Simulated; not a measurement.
**Biaxial strain in AlP (F-43m)**

```
CELL_PARAMETERS angstrom
2.73922 2.73922 0.00000
-2.73922 2.73922 0.00000
0.00000 2.73922 2.73922
ATOMIC_POSITIONS crystal
Al 0.00000 0.00000 0.00000
P 0.75000 0.25000 0.50000
```

This cell was relaxed by PAW under r²SCAN. A film on a (001) substrate is mimicked by stretching x and y by ε∥; the length along z and the atoms then relax by PAW (default files of the program, cutoff 500 eV, stress met within about 0.05 GPa). Stress and levels come from r²SCAN, PAW on the program's default frozen-core files (fitted under PBE), scalar-relativistic; k mesh 8×8×8, fixed occupations, cutoff 500 eV. Conduction levels are in eV over the valence top, at fixed fractional wave vectors.

```
ε∥ (%)  ε⊥ (%)  σ∥ (GPa, tension positive)  X ⊥ z  X ∥ z  L (oblique)      Γ  2nd valence level at Γ     3rd
  -2.0   1.919                       -2.96  1.746  1.970        3.238  4.019                   0.000  -0.213
  -1.0       ?                           ?      ?      ?            ?      ?                       ?       ?
  -0.5   0.462                       -0.73  1.883  1.936        3.285  3.941                   0.000  -0.049
   0.0   0.000                       -0.01  1.927  1.927        3.282  3.909                   0.000   0.000
   0.5  -0.453                        0.70  1.923  1.871        3.226  3.827                  -0.047  -0.047
   1.0  -0.979                        1.34  1.918  1.810        3.166  3.749                  -0.095  -0.095
   2.0  -1.992                        2.61  1.912  1.700        3.033  3.594                  -0.185  -0.185
```

The last two columns are counted from the highest valence level at Γ.

Problem. How does the film contract along z, and how stiff is it in the plane?

Solution. Quadratic fits through the 6 rows shown have slopes dε⊥/dε∥ = -0.974 and dσ∥/dε∥ = 139.5 GPa at zero strain. Elasticity asks −2C12/C11 = -0.978 and C11 + C12 − 2C12²/C11 = 138.9 GPa, from PAW constants C11 = 137.4, C12 = 67.2 GPa. At the level of the σ∥ column the films keep up to 0.05 GPa along z against the unstrained cell; this and the cubic term, which a quadratic fit over ±2 % leaves out, limit the agreement.

Problem. Which shear deformation potential b does the valence splitting give?

Solution. Without spin-orbit coupling the single level moves against the pair by 3b(ε⊥ − ε∥): -0.0492 eV at ε⊥ − ε∥ = 0.00962 and 0.0469 eV at -0.00953, so b = -1.67 eV.

Problem. And the uniaxial potential of the lowest valleys?

Solution. The valley along z moves against those in the plane by Ξu(ε⊥ − ε∥): from 0.0535 to -0.0520 eV between the two smallest strains, so Ξu = 5.51 eV.

Problem. Fill the row at ε∥ = -1.0 %.

Solution. The fits give ε⊥ = 0.968 % and σ∥ = -1.44 GPa. Computed: ε⊥ (%) = 0.972, σ∥ (GPa, tension positive) = -1.44, X ⊥ z = 1.838, X ∥ z = 1.948, L (oblique) = 3.276, Γ = 3.966, 2nd valence level at Γ = 0.000, 3rd = -0.103. The levels have a kink at zero strain, where another valence state takes the top, so one parabola doesn't fit them.

Problem. What is the slope of the gap under small compression and under small tension?

Solution. dE_g/dε∥ is 87 meV per % on the compressed side and -112 on the stretched side, so the gap falls either way. The lowest conduction level lies at X ⊥ z under the strongest compression and at X ∥ z under the strongest tension.

Keep in mind: frozen-core PAW files fitted under PBE, their cores solved anew for the functional of the run; semilocal gaps are low, and the spacing of valleys can be off by tenths of an eV; levels are read at fixed fractional k, so an edge that moves off these points is missed; with spin-orbit coupling the valence top splits by 2|b| and not 3|b| times the shear while that is small against the spin-orbit gap, so the gap's slopes differ from these.

Timing: 15 timed runs behind this (inputs of 2 atoms) needed 2.3 to 32 s of wall time each (median 9.2 s), on one thread of Intel Xeon 6975P-C (Granite Rapids). Among them: r2SCAN relaxation (7 runs), 9.2 to 12 s each; r2SCAN elastic-constant run, 32 s. Launch command: `dft run input.yaml --threads 1 --pin off --max-ram 3072MiB --backend cpu --events-out ev --progress --plain --runs-dir out`. This isn't a like-for-like benchmark. The hosts were shared, so the times are rough. The program was a development build.
